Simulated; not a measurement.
## Sn under changes of volume

One of the cells (33.803 Å³/atom); the others are scaled copies at fixed shape and fractional positions:

```xyz
2
Lattice="0.0000 3.2333 3.2333 3.2333 0.0000 3.2333 3.2333 3.2333 0.0000" Properties=species:S:1:pos:R:3 pbc="T T T"
Sn    4.8500    4.8500    4.8500
Sn    3.2333    3.2333    3.2333
```

This isn't the form of Sn at room conditions, which is tetragonal (white tin).

```yaml
Program: an electronic-structure code
Functional: r2SCAN
Potentials_or_basis: all-electron LAPW, scalar-relativistic
Cutoff: 257 eV (chosen from the basis error)
Basis_error_allowed: 0.001 eV/atom
k_mesh: 7 × 7 × 7
Occupations: fermi-dirac, width 0.05 eV
Spin: no spin polarisation
```

```csv
volume (Å³/atom),energy over the lowest point (meV/atom),pressure (GPa)
31.775,?,?
32.451,38.93,4.6
33.127,22.14,3.4
33.803,10.38,2.2
34.479,3.16,1.2
35.155,0.00,0.3
35.831,0.42,-0.5
```

Problem. What does the run at 31.775 Å³/atom give?

Solution. Energy over the lowest point 61.13 meV/atom; pressure 6.0 GPa.

Worked out: A Birch-Murnaghan fit of order 3 (a polynomial in V^(-2/3)) to the other rows has its minimum at 35.40 Å³/atom with B0 = V·E''(V) = 43 GPa and B' = 4.8. It gives 61.41 meV/atom at 31.775 Å³/atom, against the run's 61.13, and -dE/dV = 6.1 GPa, against 6.0.

Energies are extrapolated to zero smearing.

Run times: 7 timed runs behind this (r2SCAN single point; inputs of 2 atoms) took 17 to 18 s of wall time each (median 17 s), on one thread of Intel Xeon at 2.5 GHz (Skylake/Cascade Lake). Launch command: `dft run input.yaml --threads 1 --pin off --max-ram 3072MiB --backend cpu --events-out ev --progress --plain --runs-dir out`. The hosts were shared, and the program was a development build.
